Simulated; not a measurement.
Cell and atoms are relaxed with the symmetry kept. Start:

```cif
data_structure
_symmetry_space_group_name_H-M 'P 1'
_symmetry_Int_Tables_number 1
_cell_length_a 5.0806
_cell_length_b 5.0806
_cell_length_c 5.0806
_cell_angle_alpha 32.115
_cell_angle_beta 32.115
_cell_angle_gamma 32.115
_cell_volume 32.94
loop_
_atom_site_label
_atom_site_type_symbol
_atom_site_fract_x
_atom_site_fract_y
_atom_site_fract_z
_atom_site_occupancy
Ni1 Ni 0.00000 0.00000 0.00000 1
O1 O 0.60130 0.60130 0.60130 1
O2 O 0.39870 0.39870 0.39870 1
```

Theory: DFT PBE, scalar-relativistic, plane waves, PAW.

Plane waves to 420 eV, a k mesh through Γ of 12×12×12 on the computed 3-atom cell and Gaussian smearing (0.02 eV); no spin polarisation.

**Question.** What does it relax to?

**Answer.** The volume increases by 1.72 Å³/atom to 12.70 Å³/atom, and the energy falls by 7.8 meV/atom. Final structure:
```xyz
3
Lattice="1.4105 0.8144 5.5300 -1.4105 0.8144 5.5300 0.0000 -1.6287 5.5300" Properties=species:S:1:pos:R:3 pbc="T T T"
Ni    0.0000    0.0000    0.0000
O     0.0000    0.0000   10.1178
O     0.0000    0.0000    6.4721
```

The cell holds layers, and where no dispersion correction was added their binding is poorly described.

Run time: the PBE cell relaxation behind this (3 atoms in its input) took 2.9 min on one thread (processor not recorded). The program was a development build.
